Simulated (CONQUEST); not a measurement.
## SnSe under changes of volume

One of the cells (27.271 Å³/atom); the others are scaled copies at fixed shape and fractional positions:

```xyz
4
Lattice="4.2568 0.0000 0.0000 0.0000 4.2568 0.0000 0.0000 0.0000 6.0200" Properties=species:S:1:pos:R:3 pbc="T T T"
Sn    0.0000    0.0000    0.0000
Sn    2.1284    2.1284    3.0100
Se    0.0000    0.0000    3.0100
Se    2.1284    2.1284    0.0000
```

Measurements of this composition are mostly on another form, of space group No. 62.

| Quantity | Value |
| --- | --- |
| Program | CONQUEST 1.3 |
| Functional | PBE |
| Potentials or basis | PseudoDojo NC PBE, DZP, grid of 40 × 40 × 60 points |
| k mesh | 6 × 6 × 5 |
| Occupations | fermi-dirac, width 0.05 eV |
| Spin | no spin polarisation |

| volume (Å³/atom) | energy over the lowest point (meV/atom) | pressure (GPa) |
| --- | --- | --- |
| 25.635 | 42.73 | 5.7 |
| 26.180 | 25.77 | 4.2 |
| 26.725 | ? | ? |
| 27.271 | 5.65 | 1.9 |
| 27.816 | 1.15 | 0.8 |
| 28.362 | 0.00 | -0.1 |
| 28.907 | 2.26 | -1.2 |

Task: What does the run at 26.725 Å³/atom give?

Result: Energy over the lowest point 13.70 meV/atom; pressure 2.9 GPa.

Worked out: A Birch-Murnaghan fit of order 3 (a polynomial in V^(-2/3)) to the other rows has its minimum at 28.26 Å³/atom with B0 = V·E''(V) = 47 GPa and B' = 4.2. It gives 13.64 meV/atom at 26.725 Å³/atom, against the run's 13.70, and -dE/dV = 3.0 GPa, against 2.9.

Energies are extrapolated to zero smearing.

Caveats: the basis of atomic orbitals isn't converged, which shifts pressures, moduli and gaps; the run breaks the cell's symmetry a little (some runs).

Timing: 7 timed runs behind this (PBE equation of state) took 47 to 54 s of wall time each (median 49 s), on one thread of Intel Xeon Platinum 8375C (Ice Lake). Launch command: `Conquest`. The hosts were shared, so the times are rough.
